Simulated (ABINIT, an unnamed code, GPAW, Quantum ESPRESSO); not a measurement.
## Cost and result for the band gap of CSO

```xyz
3
Lattice="3.2940 1.9018 2.0235 -3.2940 1.9018 2.0235 0.0000 -3.8036 2.0235" Properties=species:S:1:pos:R:3 pbc="T T T"
S     0.0000    0.0000    3.2842
O     0.0000    0.0000    6.0189
C     0.0000    0.0000    4.8425
```

The cell comes from a database or a generator and needn't be the stable form of this composition.

```tsv
rung	level	program and potentials	cutoff (eV)	k mesh	core time	chip	band gap (eV)	notes
GGA	PBEsol	Quantum ESPRESSO, GBRV 1.5 PBEsol	612	7 × 7 × 7	-	Arm Neoverse V2	4.89	from the band path
LDA	LDA	Quantum ESPRESSO, GBRV 1.5 LDA	612	7 × 7 × 7	-	Arm Neoverse V2	4.77	from the band path
LDA	LDA	GPAW, the program's PAW data sets (release 1.2.1) made for this functional	800	5 × 5 × 5	-	Arm Neoverse V1	4.77	from the band path
GGA	PBEsol	GPAW, PAW data sets generated for this functional	800	5 × 5 × 5	-	Arm Neoverse V1	4.89	from the band path
GGA	PBEsol	unnamed code, PAW datasets made for the crystal	940	7 × 7 × 7	3.3 min	Intel Xeon Skylake/Cascade Lake	4.91	-
GGA	PBEsol	unnamed code, all-electron LAPW, scalar-relativistic	-	7 × 7 × 7	4 min	Intel Xeon Skylake/Cascade Lake	4.91	-
meta-GGA	r2SCAN	GPAW, GPAW PAW data sets (gpaw-data 1.2.1)	800	5 × 5 × 5	-	Arm Neoverse V2	5.35	potentials made for PBE; from the band path
GGA	PBEsol	ABINIT, PseudoDojo NC SR PBEsol v0.4.1 standard	1143	7 × 7 × 7	-	AMD EPYC 7R43 Zen 3	(a)	from the band path
```

Times are single runs on shared hosts, so they are rough; meshes, cutoffs and the tasks' sizes weigh on the time. Task: band structure. All rows: no spin polarisation. Gaps are the least found on the k mesh or the band path, and a mesh can miss the band edges. Meshes differ between rows, which moves values too. All levels ran on this one cell, unrelaxed unless noted. Meshes are those of the run's cell of 3 atoms unless a note names another. Runs on faulty files, with rough fits or with known faults for this quantity aren't shown. PBE isn't shown for this crystal. No row holds spin-orbit coupling.

Estimate the value left out from the other rows.

(a) 4.88 eV.

The version of Quantum ESPRESSO was 7.5.
